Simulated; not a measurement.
# How much do the gradients of SiO2 with arsenic replacing Si depend on the method?

Cell: a supercell of SiO2 (quartz type, P3_221) built from a refined structure from the COD, with the ions relaxed around the defect (PBE).

```
As Si O
1.0
     7.37454    4.25769    0.00000
    -7.37454    4.25769    0.00000
     0.00000    0.00000   10.81680
As Si O
1 17 36
Cartesian
  -5.1234 4.4662 3.5641
  -5.0799 4.2160 9.0219
  -0.1532 4.2499 3.5770
  -0.1906 4.2638 9.0170
  4.7253 4.2248 3.5872
  4.7454 4.2649 8.9989
  -1.1220 1.9544 1.8042
  -1.2399 2.0978 7.2741
  -3.5133 6.2326 1.7151
  -3.6166 6.2153 7.2001
  1.3575 6.2558 1.8008
  1.2984 6.2112 7.2029
  1.3281 2.2394 0.0026
  1.2228 2.2991 5.5411
  -1.0306 6.6350 -0.0381
  -1.1676 6.5029 5.4007
  -3.5707 2.2522 0.0082
  -3.6191 2.2741 5.3678
  0.9381 0.9588 4.6352
  1.3358 1.0974 9.6653
  -1.1008 5.4061 4.2021
  -1.0320 5.5056 9.6207
  3.7893 5.4184 4.1802
  3.7593 5.3698 9.6611
  -3.8608 4.6910 2.1657
  -4.1717 4.8261 7.8212
  0.7688 4.8546 2.3730
  0.7747 4.7954 7.8117
  5.6971 4.8123 2.4153
  5.6276 4.9115 7.7990
  2.8325 2.5072 0.5627
  2.7740 2.4719 6.0022
  0.4573 6.8477 0.5778
  0.2995 6.7504 6.0418
  -2.0612 2.4537 0.5726
  -2.1358 2.5305 5.9889
  0.3956 1.7288 1.2467
  0.3222 2.0237 6.8586
  -1.9962 6.1545 1.1673
  -2.1447 5.9481 6.5779
  2.8585 6.0175 1.2425
  2.7730 5.9964 6.5527
  -1.1041 3.0825 2.9738
  -1.3048 3.2088 8.4640
  3.7907 3.0387 2.9614
  3.8332 3.0679 8.3911
  1.3219 7.3155 3.0549
  1.3530 7.3028 8.4088
  0.8147 3.6561 4.7450
  0.7385 3.6121 10.1846
  5.6312 3.6373 4.8013
  5.7866 3.7570 10.1422
  -4.0961 3.7303 4.8000
  -4.0972 3.6430 10.1828
```

Sites (sets of like atoms) are named by element and the number of their first atom in this list.

First run. Level of theory: DFT, PBE, plane waves and PAW, scalar-relativistic, collinear spin, 420 eV cutoff, Γ-centred 3×3×2 k-points, Fermi–Dirac smearing 0.01 eV. Start moments as typed (μB): 1 on each As, none on the rest.

| site | atom | V_zz (10²¹ V/m²) | η | m (μB) |
| --- | --- | --- | --- | --- |
| As | 1 | -10.23 | 0.66 | 0.10 |
| Si4 | 4 | -0.56 | 0.44 | 0.00 |
| Si6 | 6 | -0.47 | 0.70 | 0.00 |
| Si11 | 11 | -0.88 | 0.82 | 0.00 |
| O19 | 19 | 9.52 | 0.78 | 0.21 |
| O21 | 21 | 9.42 | 0.23 | 0.00 |
| O22 | 22 | 9.17 | 0.25 | 0.00 |
| O25 | 25 | 8.75 | 0.99 | 0.22 |
| O26 | 26 | 9.41 | 0.24 | 0.00 |
| O38 | 38 | 8.65 | 0.41 | 0.01 |
| O40 | 40 | 9.24 | 0.27 | 0.00 |
| O47 | 47 | 12.54 | 0.33 | 0.04 |
| O49 | 49 | 9.51 | 0.14 | 0.00 |
| O53 | 53 | 12.96 | 0.32 | 0.03 |

Second run. The same atoms and settings, except that the functional is r2SCAN and the cutoff is 500 eV.

**Question.** Given the first result, estimate the second.

**Answer.** 

```json
{"site": "As", "atom": "1", "V_zz": "-11.92", "η": "0.57", "change of V_zz": "-1.69", "m (μB)": "0.11"}
{"site": "Si4", "atom": "4", "V_zz": "-0.53", "η": "0.45", "change of V_zz": "+0.03", "m (μB)": "0.00"}
{"site": "Si6", "atom": "6", "V_zz": "-0.47", "η": "0.61", "change of V_zz": "0.00", "m (μB)": "0.00"}
{"site": "Si11", "atom": "11", "V_zz": "-0.88", "η": "0.84", "change of V_zz": "0.00", "m (μB)": "0.00"}
{"site": "O19", "atom": "19", "V_zz": "9.74", "η": "0.76", "change of V_zz": "+0.22", "m (μB)": "0.22"}
{"site": "O21", "atom": "21", "V_zz": "9.28", "η": "0.23", "change of V_zz": "-0.14", "m (μB)": "0.00"}
{"site": "O22", "atom": "22", "V_zz": "9.03", "η": "0.25", "change of V_zz": "-0.14", "m (μB)": "0.00"}
{"site": "O25", "atom": "25", "V_zz": "9.05", "η": "0.94", "change of V_zz": "+0.30", "m (μB)": "0.24"}
{"site": "O26", "atom": "26", "V_zz": "9.28", "η": "0.24", "change of V_zz": "-0.13", "m (μB)": "0.00"}
{"site": "O38", "atom": "38", "V_zz": "8.56", "η": "0.43", "change of V_zz": "-0.09", "m (μB)": "0.01"}
{"site": "O40", "atom": "40", "V_zz": "9.10", "η": "0.27", "change of V_zz": "-0.14", "m (μB)": "0.00"}
{"site": "O47", "atom": "47", "V_zz": "12.78", "η": "0.33", "change of V_zz": "+0.24", "m (μB)": "0.03"}
{"site": "O49", "atom": "49", "V_zz": "9.37", "η": "0.14", "change of V_zz": "-0.14", "m (μB)": "0.00"}
{"site": "O53", "atom": "53", "V_zz": "13.17", "η": "0.31", "change of V_zz": "+0.21", "m (μB)": "0.03"}
```

The largest change of V_zz is on As, from -10.23 to -11.92. In per cent, |V_zz| changes by +16 on As, -5 to 0 on Si, -2 to +3 on O (all sites that start above 0.5). The table leaves out 40 of the 54 sites, with |V_zz| up to 9.79; their tensors move by 0.14 at most along any direction. The statements above cover all sites.

The defect repeats with the cell of 54 atoms, so it feels its images: sites between two images don't show the values beside a lone defect, and zeros or small values of η there can come from the images' arrangement. O and Si carry a gradient in the pure host already, so the values there aren't the defect's effect alone. The run lost most of its start moments on As; a state with other moments may lie lower.
For the first run: The centre was started off its lattice site, so that it could distort. With a gap of 0.9 eV on this mesh, small gradients can still move by 0.1 × 10²¹ V/m² or more as the k-mesh gets denser.
For the second run: The program didn't check the stability of this electronic state in full, so a lower one may lie near.

Of two timed runs behind this (inputs of 54 atoms), the shorter took 4.7 min of wall time and the longer 12 min, on 4 threads of Intel Xeon Platinum 8488C (Sapphire Rapids). Launch command: `dft run input.yaml --threads 4 --pin off --max-ram 10240MiB --backend cpu --events-out ev --progress --plain --runs-dir out`. The machines were shared, so the times are rough. The program was a development build.
